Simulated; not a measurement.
**Two runs on LaSb**

Structure from Materials Project entry mp-1065 (possibly hypothetical), not relaxed further.

First run: DFT, LDA, all-electron LAPW, scalar-relativistic.

Command: `dft run input.yaml --threads 1 --pin off --max-ram 2048MiB --backend cpu --events-out ev --progress --plain --runs-dir out` The run took about 19 s on 1 thread of a shared machine.

```yaml
crystal:
  lattice:
    - [0.0, 3.2811892911, 3.2811892911]
    - [3.2811892911, 0.0, 3.2811892911]
    - [3.2811892911, 3.2811892911, 0.0]
  atoms:
    - { symbol: La, position: [0.0, 0.0, 0.0] }
    - { symbol: Sb, position: [0.5, 0.5, 0.5] }
kpoints:
  mp_grid: { grid: [9, 9, 9] }
  band_path:
    path:
      - [0.0, 0.0, 0.0]
      - [0.5, 0.0, 0.5]
      - [0.625, 0.25, 0.625]
      - [0.375, 0.375, 0.75]
      - [0.0, 0.0, 0.0]
      - [0.5, 0.5, 0.5]
      - [0.5, 0.25, 0.75]
      - [0.5, 0.0, 0.5]
    npoints: 5
scf:
  occupations: { method: fermi_dirac, width: 0.05 }
hamiltonian:
  xc: lda
  pseudopotentials: { kind: all_electron, lapw: { basis_error: 0.00025 } }
output:
  forces: true
  stress: true
  eigenvalues: true
```

Result: converged; pressure -3.87 GPa; no gap on the k mesh; 8 SCF iterations.

Spin–orbit coupling is left out, though it moves levels of the heavy atoms by tenths of an eV or more.

A second run of a changed input logged this at its end:

```
  Σ components = -407220.448445   (vs F -407220.448445, Δ=0.00e0)
  Basis errors (estimates in eV, not in F): energy 7.7e-5 per atom: plane waves 6.7e-5 (3.6e-5 summed), levels above the bands 8.0e-78, relativity 4.4e-9, radial functions 9.7e-6, core shells 2.0e-11; eigenvalues (radial functions only) 3.8e-7; not estimated: angular momenta, meshes, grids; target (lapw.basis_error) 2.5e-4; muffin-tin radii Sb 1.678 Å, La 1.603 Å
--- Forces (eV/Å), atoms counted from 1 ---
  atom   1  La     0.00000000    -0.00000000     0.00000000
  atom   2  Sb    -0.00000000     0.00000000     0.00000000
  max |Σ_I F_I| component: 5.75e-31 eV/Å
--- Stress (GPa, compression-positive) ---
       52.671897       0.000000      -0.000000
        0.000000      52.671897       0.000000
       -0.000000       0.000000      52.671897
  P = ⅓ Tr σ = 52.6719 GPa (526.719 kbar)
--- Band table (eV; the first three rows and the last of 35) ---
  k-point 0: bands = ["-246.1940", "-180.0215", "-180.0215", "-180.0215", "-134.5600", "-87.6585", "-87.6585", "-87.6585", "-84.3206", "-84.3206", "-84.3158", "-84.3158", "-84.3158", "-19.5873", "-19.5873", "-19.5514", "-19.5514", "-19.5514", "-19.4648", "-2.8643", "-2.8643", "-2.8643", "1.9868", "11.8389", "11.8389", "11.8389", "14.8672", "14.9621", "14.9621", "14.9621", "15.3123", "15.3123", "15.3123"]
  k-point 1: bands = ["-246.1940", "-180.0215", "-180.0215", "-180.0215", "-134.5600", "-87.6585", "-87.6585", "-87.6585", "-84.3206", "-84.3206", "-84.3158", "-84.3158", "-84.3158", "-19.5874", "-19.5874", "-19.5514", "-19.5514", "-19.5514", "-19.4632", "-2.9062", "-2.8642", "-2.8642", "2.0740", "11.5445", "11.6443", "11.6443", "14.8554", "14.9241", "14.9241", "14.9631", "15.0311", "15.0311", "15.0965"]
  k-point 2: bands = ["-246.1940", "-180.0215", "-180.0215", "-180.0215", "-134.5600", "-87.6585", "-87.6585", "-87.6585", "-84.3206", "-84.3206", "-84.3158", "-84.3158", "-84.3158", "-19.5875", "-19.5875", "-19.5513", "-19.5512", "-19.5512", "-19.4592", "-3.0078", "-2.8639", "-2.8639", "2.2954", "10.9030", "11.2399", "11.2399", "14.8204", "14.8684", "14.8684", "14.9069", "14.9069", "14.9656", "14.9855"]
  k-point 34: bands = ["-246.1940", "-180.0215", "-180.0215", "-180.0215", "-134.5600", "-87.6585", "-87.6585", "-87.6585", "-84.3206", "-84.3206", "-84.3158", "-84.3158", "-84.3158", "-19.6461", "-19.5874", "-19.5511", "-19.5508", "-19.5502", "-19.3869", "-3.0264", "-2.9790", "-2.9450", "2.4049", "10.5625", "11.0813", "11.2492", "14.7679", "14.7922", "14.8418", "14.8495", "14.8543", "14.9569", "14.9884"]
```

**Question.** What was wrong with the input?

**Answer.** A charge that the system can't hold, by this change (others could give a like log):
```diff
@@ -22,4 +22,5 @@
 scf:
   occupations: { method: fermi_dirac, width: 0.05 }
+  max_iter: 60
 hamiltonian:
   xc: lda
@@ -29,3 +30,4 @@
   stress: true
   eigenvalues: true
+total_charge: 6
```
